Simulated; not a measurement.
# Energy landscape near a NaHg$_{2}$ structure

Method: DFT PBE, scalar-relativistic, plane waves, PAW.

Settings: cutoff 420 eV, Γ-centred mesh 12×12×14 on the computed 3-atom cell, Gaussian smearing of 0.10 eV; no spin polarisation.

Reference cell:

```
CELL_PARAMETERS angstrom
5.02900 0.00000 0.00000
-2.51450 4.35524 0.00000
0.00000 0.00000 3.23040
ATOMIC_POSITIONS crystal
Na 0.00000 0.00000 0.00000
Hg 0.33333 0.66667 0.50000
Hg 0.66667 0.33333 0.50000
```

Each variant moves atoms of this cell by the vectors given, if any (Å), and then applies a symmetric strain (tensor components, Cartesian axes). The reference cell isn't relaxed at this level. Energies are per atom at zero smearing, counted from the reference cell. Pressure is positive in compression.

1. strain (xx yy zz yz xz xy, %) -3.42 -3.42 -1.92 0.00 0.00 0.00
2. strain (xx yy zz yz xz xy, %) 3.54 3.54 -2.46 0.00 0.00 0.00
3. strain (xx yy zz yz xz xy, %) -0.06 -0.06 -1.56 0.00 0.00 0.00
4. strain (xx yy zz yz xz xy, %) -3.08 -3.08 5.92 0.00 0.00 0.00; moves: Na1 (0.000, 0.000, -0.141); Hg2 (0.000, 0.000, 0.071); Hg3 (0.000, 0.000, 0.071)
5. strain (xx yy zz yz xz xy, %) 2.39 2.39 -6.61 0.00 0.00 0.00
6. strain (xx yy zz yz xz xy, %) 3.45 3.45 -5.55 0.00 0.00 0.00
7. strain (xx yy zz yz xz xy, %) 7.43 7.43 -1.57 0.00 0.00 0.00
8. strain (xx yy zz yz xz xy, %) -0.45 -0.45 2.55 0.00 0.00 0.00
9. strain (xx yy zz yz xz xy, %) 0.28 0.28 1.78 0.00 0.00 0.00
10. strain (xx yy zz yz xz xy, %) 4.10 4.10 -4.90 0.00 0.00 0.00
11. strain (xx yy zz yz xz xy, %) 6.65 6.65 0.66 0.00 0.00 0.00
12. strain (xx yy zz yz xz xy, %) -3.33 -3.33 2.67 0.00 0.00 0.00

The reference cell has pressure 2.76 GPa, largest force 0.000 eV/Å and gap none (metal).

```tsv
variant	ΔE (meV/atom)	P (GPa)	largest force (eV/Å)	gap on mesh (eV)	space group
1	64.8	7.52	0.00	0	P6/mmm
2	?	?	?	?	?
3	5.5	3.30	0.00	0	P6/mmm
4	38.1	4.33	0.26	0	P6mm
5	?	?	?	?	?
6	5.3	1.96	0.00	0	P6/mmm
7	-1.8	-0.95	0.00	0	P6/mmm
8	?	?	?	?	?
9	-6.0	2.07	0.00	0	P6/mmm
10	0.3	1.32	0.00	0	P6/mmm
11	?	?	?	?	?
12	40.8	5.42	0.00	0	P6/mmm
```

**Question.** Give the withheld rows.

**Answer.**
```csv
variant,ΔE (meV/atom),P (GPa),largest force (eV/Å),gap on mesh (eV),space group
2,-10.4,0.95,0.00,0,P6/mmm
5,17.5,3.17,0.00,0,P6/mmm
8,-0.9,2.44,0.00,0,P6/mmm
11,-8.9,-1.05,0.00,0,P6/mmm
```

Spin-orbit coupling is left out, which matters for the bands of heavy elements.

Time and hardware: 13 timed runs behind this (PBE single point; inputs of 3 atoms) took 10 to 22 s of wall time each (median 11 s), on one thread (processor not recorded). The program was a development build.
